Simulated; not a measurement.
## WS2 under changes of volume

One of the cells (17.744 Å³/atom); the others are scaled copies at fixed shape and fractional positions:

```
W S
1.0
     1.57900    0.91164    6.16333
    -1.57900    0.91164    6.16333
     0.00000   -1.82327    6.16333
W S
1 2
Cartesian
  0.0000 0.0000 0.0000
  0.0000 0.0000 10.7427
  0.0000 0.0000 13.8730
```

Measurements of this composition are mostly on another form, of space group No. 194.

```yaml
Program: an electronic-structure code
Functional: r2SCAN
Potentials_or_basis: all-electron LAPW, scalar-relativistic
Cutoff: 265 eV (chosen from the basis error)
Basis_error_allowed: 0.002 eV/atom
k_mesh: 10 × 10 × 10
Occupations: fermi-dirac, width 0.05 eV
Spin: no spin polarisation
```

| volume (Å³/atom) | energy over the lowest point (meV/atom) | pressure (GPa) | gap on the mesh (eV) | largest force (eV/Å) |
| --- | --- | --- | --- | --- |
| 16.679 | 58.78 | 15.1 | 1.11 | 1.509 |
| 17.034 | ? | ? | ? | ? |
| 17.389 | 11.86 | 6.4 | 1.16 | 0.650 |
| 17.744 | 2.00 | 2.6 | 1.18 | 0.621 |
| 18.099 | 0.00 | -0.7 | 1.19 | 0.692 |
| 18.454 | 5.09 | -3.8 | 1.21 | 0.997 |
| 18.809 | 16.56 | -6.5 | 1.22 | 1.279 |

What does the run at 17.034 Å³/atom give?

Energy over the lowest point 30.47 meV/atom; pressure 10.5 GPa; gap on the mesh 1.13 eV; largest force 1.060 eV/Å.

Worked out: A Birch-Murnaghan fit of order 3 (a polynomial in V^(-2/3)) to the other rows has its minimum at 18.02 Å³/atom with B0 = V·E''(V) = 166 GPa and B' = 4.3 at fixed shape and positions, which overstates the stiffness. It gives 30.46 meV/atom at 17.034 Å³/atom, against the run's 30.47, and -dE/dV = 10.5 GPa, against 10.5. A straight line through the other rows of the gap, of slope 0.908 eV per unit of ln V, gives 1.14 eV, against the run's 1.13.

Energies are extrapolated to zero smearing.

Caveats: spin-orbit coupling is left out, which moves the levels of the heavy elements; forces of over 1 eV/Å show positions far from the minimum, so gaps and moduli don't describe the material at rest (some runs).

A mesh can miss the band edges.

The runs don't all hold the same shells in valence.

Time and hardware: 7 timed runs behind this (r2SCAN single point; inputs of 3 atoms) took 58 to 73 s of wall time each (median 61 s), on 2 threads of AMD EPYC 7R43 (Zen 3). Launch command: `dft run input.yaml --threads 2 --pin off --max-ram 8192MiB --backend cpu --events-out ev --progress --plain --runs-dir out`. The hosts were shared, so the times are rough. The program was a development build.
